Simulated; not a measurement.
**CaF2 with a defect (V on a Ca site): a single-point run**

Wanted: field gradients for CaF2 with a defect (V on a Ca site).

Method: DFT, PBE, plane-wave PAW, default files, scalar-relativistic.

### 1 The starting structure

The structure is cubic, space group Fm-3m (No. 225). The conventional cell has a = 10.924 Å, b = 10.924 Å, c = 10.924 Å, α = 90.00°, β = 90.00°, γ = 90.00°. V (site symmetry m-3m) is surrounded by 8 F at 2.37 Å. Ca (site symmetry mmm) has 8 F at 2.37 Å as nearest neighbours. Around Ca (site symmetry m-3m) lie 8 F at 2.37 Å. F (site symmetry 3m) has 1 V at 2.37 Å and 3 Ca at 2.37 Å as nearest neighbours. F (site symmetry 3m) has 4 Ca at 2.37 Å as nearest neighbours.

The input asks for a charge of +1 e on the cell.

As a file:

```cif
data_structure
_symmetry_space_group_name_H-M 'Fm-3m'
_symmetry_Int_Tables_number 225
_cell_length_a 10.9240
_cell_length_b 10.9240
_cell_length_c 10.9240
_cell_angle_alpha 90.000
_cell_angle_beta 90.000
_cell_angle_gamma 90.000
_cell_volume 1303.60
loop_
_atom_site_label
_atom_site_type_symbol
_atom_site_symmetry_multiplicity
_atom_site_Wyckoff_symbol
_atom_site_fract_x
_atom_site_fract_y
_atom_site_fract_z
_atom_site_occupancy
V1 V 4 a 0.00000 0.00000 0.00000 1
Ca1 Ca 24 d 0.25000 0.25000 0.00000 1
Ca2 Ca 4 b 0.50000 0.00000 0.00000 1
F1 F 32 f 0.12500 0.62500 0.62500 1
F2 F 32 f 0.62500 0.87500 0.87500 1
```

### 2 Input and run

input.yaml

```yaml
crystal:
  lattice:
    - [0.0, 5.462, 5.462]
    - [5.462, 0.0, 5.462]
    - [5.462, 5.462, 0.0]
  atoms:
    - { symbol: V, position: [0.0, 0.0, 0.0], spin: 2.0 }
    - { symbol: Ca, position: [0.0, 0.0, 0.5] }
    - { symbol: Ca, position: [0.0, 0.5, 0.0] }
    - { symbol: Ca, position: [0.0, 0.5, 0.5] }
    - { symbol: Ca, position: [0.5, 0.0, 0.0] }
    - { symbol: Ca, position: [0.5, 0.0, 0.5] }
    - { symbol: Ca, position: [0.5, 0.5, 0.0] }
    - { symbol: Ca, position: [0.5, 0.5, 0.5] }
    - { symbol: F, position: [0.125, 0.125, 0.125] }
    - { symbol: F, position: [0.125, 0.125, 0.625] }
    - { symbol: F, position: [0.125, 0.625, 0.125] }
    - { symbol: F, position: [0.125, 0.625, 0.625] }
    - { symbol: F, position: [0.625, 0.125, 0.125] }
    - { symbol: F, position: [0.625, 0.125, 0.625] }
    - { symbol: F, position: [0.625, 0.625, 0.125] }
    - { symbol: F, position: [0.625, 0.625, 0.625] }
    - { symbol: F, position: [0.375, 0.375, 0.375] }
    - { symbol: F, position: [0.375, 0.375, 0.875] }
    - { symbol: F, position: [0.375, 0.875, 0.375] }
    - { symbol: F, position: [0.375, 0.875, 0.875] }
    - { symbol: F, position: [0.875, 0.375, 0.375] }
    - { symbol: F, position: [0.875, 0.375, 0.875] }
    - { symbol: F, position: [0.875, 0.875, 0.375] }
    - { symbol: F, position: [0.875, 0.875, 0.875] }
magnetization:
  spin_polarized: true
total_charge: 1
kpoints:
  mp_grid: { grid: [3, 3, 3] }
scf:
  occupations: { method: fermi_dirac, width: 0.01 }
  max_iter: 100
hamiltonian:
  xc: pbe
  pseudopotentials: { kind: paw }
output:
  forces: true
  stress: true
  populations: true
  efg:
    quadrupole_moments_barn: { V: -0.052, Ca: -0.0408 }
    contact_densities: true
basis:
  ecutwfc: "120 eV"
```

On the command line:

```console
$ dft run input.yaml --threads 1 --pin off --max-ram 3072MiB --backend cpu --events-out ev --progress --plain --runs-dir out
```

**Question.** How will this run end, and is anything wrong with its input?

The run converged and reported no error, with warnings (cutoff below recommended). It gives a pressure of 36 GPa, which is large; a structure far from rest gives such values too, whatever the setting.

Look at the input: basis.ecutwfc is 120 eV. The cutoff lies far under what these potentials need. The potentials' recommended cutoff is 420 eV.

To check: delete basis.ecutwfc (the default then holds).

Cost: of two timed runs behind this (inputs of 24 atoms), the shorter took 14 s of wall time and the longer 49 s, on one thread of Arm Neoverse V2. The hosts were shared with other jobs. The program was a development build.
